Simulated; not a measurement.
This TaGa3 structure is the end of a relaxation. It was relaxed at this level from a cell as deposited in COD.

Method: DFT PBE, scalar-relativistic, plane waves, PAW. Cutoff 420 eV, Γ-centred mesh, Gaussian smearing, no spin polarisation.

```cif
data_structure
_symmetry_space_group_name_H-M 'P 1'
_symmetry_Int_Tables_number 1
_cell_length_a 5.1470
_cell_length_b 5.1470
_cell_length_c 5.1470
_cell_angle_alpha 136.322
_cell_angle_beta 136.322
_cell_angle_gamma 63.484
_cell_volume 64.19
loop_
_atom_site_label
_atom_site_type_symbol
_atom_site_fract_x
_atom_site_fract_y
_atom_site_fract_z
_atom_site_occupancy
Ta1 Ta 0.00000 0.00000 0.00000 1
Ga1 Ga 0.75000 0.25000 0.50000 1
Ga2 Ga 0.25000 0.75000 0.50000 1
Ga3 Ga 0.50000 0.50000 0.00000 1
```

The zero of energy is the elements' standard structures at the same level; no fitted shifts are applied.

(1) What space group does it have?

(2) How far does it lie from the elements in energy?

(3) Is it a metal?

Answers

(1) I4/mmm (No. 139), the TiAl3 (D0_22) type. Conventional cell: a = 3.829 Å, c = 8.754 Å. Ta has 4 Ga at 2.71 Å and 8 Ga at 2.91 Å; Ga on a site of symmetry -4m2 has 4 Ga at 2.71 Å, 4 Ga at 2.91 Å and 4 Ta at 2.91 Å; Ga on a site of symmetry 4/mmm is surrounded by 4 Ta at 2.71 Å and 8 Ga at 2.91 Å.

(2) −0.16 eV/atom. Whether it is stable depends on the other phases of the system, which aren't compared here.

(3) Yes, bands cross the Fermi level on the 18×18×18 mesh.

The last run used an 18×18×18 mesh for its 4-atom cell and Gaussian smearing of 0.10 eV. These runs have no spin–orbit coupling, which can matter for Ta. Symmetry constrained the relaxation, so the result can be a saddle point.

Wall time of the runs with 4 atoms in the input, where recorded: PBE single point, 3.4 s; PBE cell relaxation, 4 min. They ran on one thread of Arm Neoverse V2. Launch command: `dft run input.yaml --threads 1 --pin off --max-ram 2560MiB --backend cpu --events-out ev --progress --plain --runs-dir out`. The times give a sense of scale, and aren't a controlled comparison. The hosts were shared, so the times are rough. The program was a development build.
